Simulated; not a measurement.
# Calculated with an electronic-structure code: LaP, settings compared

input.yaml:

```yaml
crystal:
  lattice:
    - [0.0, 3.054514, 3.054514]
    - [3.054514, 0.0, 3.054514]
    - [3.054514, 3.054514, 0.0]
  atoms:
    - { symbol: P, position: [0.5, 0.5, 0.5] }
    - { symbol: La, position: [0.0, 0.0, 0.0] }
  symmetry: { tolerance: 0.0003 }
kpoints:
  mp_grid: { grid: [5, 5, 5], shift: [0, 0, 0] }
magnetization:
  spin_polarized: false
scf:
  occupations: { method: cold, width: 0.0578 }
hamiltonian:
  pseudopotentials: { kind: paw }
  xc: pbe
basis:
  ecutwfc: 420
output:
  forces: true
  stress: true
  eigenvalues: true
relax:
  max_steps: 40
  cell: {}
```

The command:

```bash
dft run input.yaml --threads 1 --pin off --max-ram 2560MiB --backend cpu --events-out ev --progress --plain --runs-dir out
```

Origin of the cell: a database entry, scaled a little.

Output of this run (shortened):

```
Pseudopotentials: kind: paw
Pseudopotential: P, paw, valence charge 5, recommended cutoff 420 eV (normal), P.paw
Pseudopotential: La, paw, valence charge 11, recommended cutoff 420 eV (normal), La.paw
Functional definition: PBE
  exchange = pbe_x(kappa = kappa, mu = beta*pi^2/3)
  correlation = pbe_c(beta = beta)
Crystal: 2 atoms, lattice volume = 56.998 Å³
Basis set: ecut = 420 eV, 1139 PW (Γ), exchange–correlation on 60×60×60 points (8 copies of the dense FFT grid, shifted against one another)
Bands: 12, of which v1, the nominal top of the filled ones, is band 8 counted from 1 (7 counted from 0)
Symmetry: 48 space group operations
Space group: Fm-3m (ITA 225), of the structure as read, at distance tolerance 1.2e-3 Å
k-points: 10 of 125
[… 4 lines left out …]
Initial density: superposition of atomic densities (neutral atoms: chi_scale 0, normalization atom), corrected by the library's trained network
Functional: x = pbe(κ = 0.804, μ = 0.219515), c = pbe(β = 0.066725)
SCF iter   1: F=—  HF=-7008.930260 eV  Δρ=1.26e-3  dr2=2.14e-3
SCF iter   2: F=—  HF=-7008.929178 eV  S|Δr|=    0.00e0  Δρ=9.01e-4  dr2=1.03e-3
SCF iter   3: F=—  HF=-7008.928938 eV  S|Δr|=    0.00e0  Δρ=2.34e-4  dr2=1.91e-5
SCF iter   4: F=—  HF=-7008.928974 eV  S|Δr|=    0.00e0  Δρ=1.08e-4  dr2=8.15e-6
SCF iter   5: F=—  HF=-7008.928971 eV  S|Δr|=    0.00e0  Δρ=3.95e-5  dr2=8.13e-7
SCF iter   6: F=-7008.928971 eV  HF=-7008.928971 eV  S|Δr|=    0.00e0  Δρ=1.22e-5  dr2=6.50e-8
relax step   1: F+E_penalty+E_count = -7008.928971 eV  Δ(F+E_penalty+E_count) = +0.000e0 eV  max|allowed force component| = 0.0 eV/Å  Δτ_max = 0.0000 Å  P = -1.700 GPa  Ω = 56.998 Å³  (6 SCF […]
relax step   2: F+E_penalty+E_count = -7008.930691 eV  Δ(F+E_penalty+E_count) = -1.720e-3 eV  max|allowed force component| = 0.0 eV/Å  Δτ_max = 0.0000 Å  P = +1.676 GPa  Ω = 54.303 Å³  energy […]
relax step   3: F+E_penalty+E_count = -7008.936917 eV  Δ(F+E_penalty+E_count) = -6.226e-3 eV  max|allowed force component| = 0.0 eV/Å  Δτ_max = 0.0000 Å  P = -0.084 GPa  Ω = 55.608 Å³  energy […]
relax step   4: F+E_penalty+E_count = -7008.936938 eV  Δ(F+E_penalty+E_count) = -2.053e-5 eV  max|allowed force component| = 0.0 eV/Å  Δτ_max = 0.0000 Å  P = -0.004 GPa  Ω = 55.545 Å³  energy […]
relax step   5: F+E_penalty+E_count = -7008.936871 eV  Δ(F+E_penalty+E_count) = +6.640e-5 eV  max|allowed force component| = 0.0 eV/Å  Δτ_max = 0.0000 Å  P = -0.006 GPa  Ω = 55.545 Å³  stress off target by 5.89e-3 GPa […]
SCF 5 converged in 5 iterations: F = -7008.936871 eV  dr2 = 1.13e-12
basis re-selected at this cell: Δ(F+E_penalty+E_count) = +6.640e-5 eV, ΔP = -0.001 GPa vs the last step (what re-selecting the basis moved, of the pressure what is left beyond the Pulay corre […]
SCF converged after 5 iterations
Stability not checked: this state was not tested for a lower state beside it, because cold or Methfessel-Paxton smearing, or corrected tetrahedra, fill the levels in a way that the test cannot read (fill_not_monotonic; […]
Free energy (F): -7008.936871 eV
Harris-Foulkes:  -7008.936871 eV  (|F-HF|=4.55e-12)
Internal energy: -7008.935520 eV  (E = F + TS)
E sigma→0 (E₀):  -7008.936421 eV
Entropy (-TS):   -0.001351 eV (-0.676 meV/atom)
Fermi energy:    8.865623 eV
--- Per-component energies (eV) ---
  E_band       = -40.660403
  E_kinetic    = 260.928996
  E_local      = -397.463521  (includes V_loc(G=0)·N_el)
  E_nonlocal   = 129.812860
  E_hartree    = 122.978942
  E_xc         = -200.875311
  E_vxc        = -208.305357  (∫ρ·V_xc dr)
  E_paw        = -5986.091244  (= ΣΔE_a)
  E_vpaw       = -71.591273  (= ΣTr[D̂ρ^β])
  E_aug_tail   = 0.000003  (compensation charges beyond the density's cutoff)
  E_ewald      = -938.226245
  E_smearing   = -0.001351  (= −TS)
  Σ components = -7008.936871   (vs F -7008.936871, Δ=0.00e0)
--- Forces (eV/Å), atoms counted from 1 ---
  atom   1  P      0.000000    -0.000000     0.000000
  atom   2  La    -0.000000     0.000000    -0.000000
  max |Σ_I F_I| component: 0.0 eV/Å
--- Stress (GPa, compression-positive) ---
       -0.005894      -0.000000      -0.000000
       -0.000000      -0.005894      -0.000000
       -0.000000      -0.000000      -0.005894
  P = ⅓ Tr σ = -0.0059 GPa (-0.059 kbar)
--- Relaxed structure (4 steps of the walk, 4 accepted, 1 SCFs on fresh bases) ---
  F+E_penalty+E_count = -7008.936871 eV   max|allowed force component| = 0.0 eV/Å   (the final SCF, on the basis selected at the relaxed cell)
  cell:  # Å, volume = 55.5448 Å³
    - [0.0, 3.028340, 3.028340]
    - [3.028340, 0.0, 3.028340]
    - [3.028340, 3.028340, 0.0]
  atoms:
    - { symbol: P, position: [0.5, 0.5, 0.5] }
    - { symbol: La, position: [0.0, 0.0, 0.0] }
```

The same input was run again with these changes:

1. `scf.n_extra_bands` default → 2
2. `basis.xc_grid` default → 1
3. `scf.occupations.method` cold → gaussian; `scf.occupations.width` 0.0578 → 0.01; `hamiltonian.pseudopotentials` { kind: paw } → { kind: nc }
4. `relax.f_tol` default → 1.0e-09; `relax.max_steps` 40 → 30; `scf.max_iter` default → 60

| run | end | SCF iterations | volume (Å³/atom) | max force component (eV/Å) | moment (μB) | ΔE(σ→0) (meV/atom) |
| --- | --- | --- | --- | --- | --- | --- |
| base | converged | 25 | 27.77 | 0.000 | – | 0 |
| 1 | converged | 25 | 27.77 | 0.000 | – | 0.00 |
| 2 | converged | 25 | 27.77 | 0.000 | – | 0.00 |
| 3 | converged | 39 | 27.97 | 0.000 | – | – |
| 4 | converged | 25 | 27.77 | 0.000 | – | 0.00 |

Energies are compared only where functional, datasets, charge and starting cell are the same.

Caveats of the base run: no spin-orbit coupling, though heavy elements are present; the k mesh is coarse if the cell is a metal; the relaxation held the start's symmetry, so the end may be a saddle point.

Run 3: the cutoff lies below the datasets' advice.

The base run took 6.3 s of wall time on 1 CPU thread(s) of a shared host, from the program's own first density.
